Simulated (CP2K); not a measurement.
The system is InTe.

```xyz
2
Lattice="4.3558 0.0000 0.0000 2.1779 3.7722 0.0000 2.1779 1.2574 3.5565" Properties=species:S:1:pos:R:3 pbc="T T T"
Te    4.3558    2.5148    1.7782
In    0.0000    0.0000    0.0000
```

Program: CP2K 2026.2. Alike in all runs: task atomic charges; potentials or basis POTENTIAL_UZH Te GTH-PBE-q6, In GTH-PBE-q13; TZVP-MOLOPT-PBE-GTH basis; no spin polarisation; cell as given; k mesh 8 × 8 × 8; smearing fermi-dirac 0.05 eV.

Problem. Order these runs on this cell by their pressure, lowest first.
A. level BLYP
B. level MS2
C. level LDA
D. level RPBE

Solution. C (0.3 GPa), B (2.2 GPa), D (4.6 GPa), A (7.4 GPa).

Caveats: the potentials were made for another functional, which shifts forces and pressure; the basis of atomic orbitals isn't converged, which shifts pressures, moduli and gaps.

Runs at the PBE level aren't shown here.

Time and hardware: 4 timed runs behind this (inputs of 2 atoms) needed 37 to 98 s of wall time each, on one thread of Arm Neoverse V2. Launch command: `OMP_NUM_THREADS=1 cp2k.psmp -i inte_charges.inp -o inte_charges.out`. The hosts were shared with other jobs.
